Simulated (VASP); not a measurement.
A run of VASP 6.6.1 is set up as follows.

INCAR

```
SYSTEM = SrTe
  PREC = Accurate
  ENCUT = 520
  EDIFF = 1E-6
  ISMEAR = 0
  SIGMA = 0.05
  LREAL = .False.
  LASPH = .True.
  NELM = 100
  ALGO = Fast
  ISIF = 2
  LWAVE = .False.
  LCHARG = .False.
  GGA = PE
  NBANDS = 15
```

Contents of KPOINTS:

```
regular mesh
0
Gamma
  8 8 8
  0 0 0
```

File POSCAR:

```
SrTe
1.0
    4.1492347400      0.0000000000      0.0000000000
    0.0000000000      4.0265972600      0.0000000000
    0.0000000000      0.0000000000      4.0879160000
Sr Te
1 1
Direct
    0.0000000000      0.0000000000      0.0000000000
    0.5000000000      0.5000000000      0.5000000000
```

Potentials or basis: VASP PAW PBE potentials, release 64 (Sr_sv, Te).

Launch:

```console
$ cat potpaw_PBE.64/Sr_sv/POTCAR potpaw_PBE.64/Te/POTCAR > POTCAR
$ mpirun -np 1 vasp_std > vasp.out
```

Task: Predict the pressure.

Result: 0.1 GPa.

Task: Predict the band gap on the k mesh.

Result: 0.26 eV, direct.

Stress tensor (GPa, compression positive):
```
-1.35  0.00  0.00
 0.00  1.48  0.00
 0.00  0.00  0.03
```

Caveat: spin-orbit coupling is left out, which moves the levels of the heavy elements. A k mesh can miss the band edges.

Timing: the PBE single point behind this (2 atoms in its input) took 67 s of wall time on one MPI rank of Intel Xeon Platinum 8488C (Sapphire Rapids). The host was shared with other jobs.
